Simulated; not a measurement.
Here is a calculation.

Contents of input.yaml:

```yaml
crystal:
  lattice:
    - [0.0, 2.23455, 2.23455]
    - [2.23455, 0.0, 2.23455]
    - [2.23455, 2.23455, 0.0]
  atoms:
    - { symbol: Nb, position: [0.0, 0.0, 0.0] }
    - { symbol: C, position: [0.5, 0.5, 0.5] }
kpoints:
  mp_grid: { grid: [10, 10, 10] }
scf:
  occupations: { method: fermi_dirac, width: 0.05 }
hamiltonian:
  xc: blyp
  dispersion: d3bj
  pseudopotentials: { kind: all_electron, lapw: { basis_error: 0.001 } }
output:
  forces: true
  stress: true
relax:
  f_tol: 0.01
  max_steps: 60
  cell: {}
```

Potentials or basis: all-electron LAPW, scalar-relativistic.

Command:

```bash
$ dft run input.yaml --threads 1 --pin off --max-ram 3072MiB --backend cpu --events-out ev --progress --plain --runs-dir out
```

**Question.** Predict the relaxed cell.

**Answer.** a = 3.150 Å, b = 3.150 Å, c = 3.150 Å, α = 60.00°, β = 60.00°, γ = 60.00°.

**Question.** Estimate the space group after relaxing (to 0.05 Å).

**Answer.** Fm-3m (No. 225).

**Question.** What does it give for the relaxed volume?

**Answer.** 11.05 Å³/atom.

Final structure:
```
Nb C
1.0
     0.00000    2.22750    2.22750
     2.22750    0.00000    2.22750
     2.22750    2.22750    0.00000
Nb C
1 1
Direct
  0.00000 0.00000 0.00000
  0.50000 0.50000 0.50000
```

Run time: the BLYP+D3(BJ) cell relaxation behind this (2 atoms in its input) took 22 s of wall time on one thread of Intel Xeon Platinum 8259CL (Skylake/Cascade Lake), with a peak memory of 0.41 GiB. The host was shared, so the time is rough. The program was a development build.
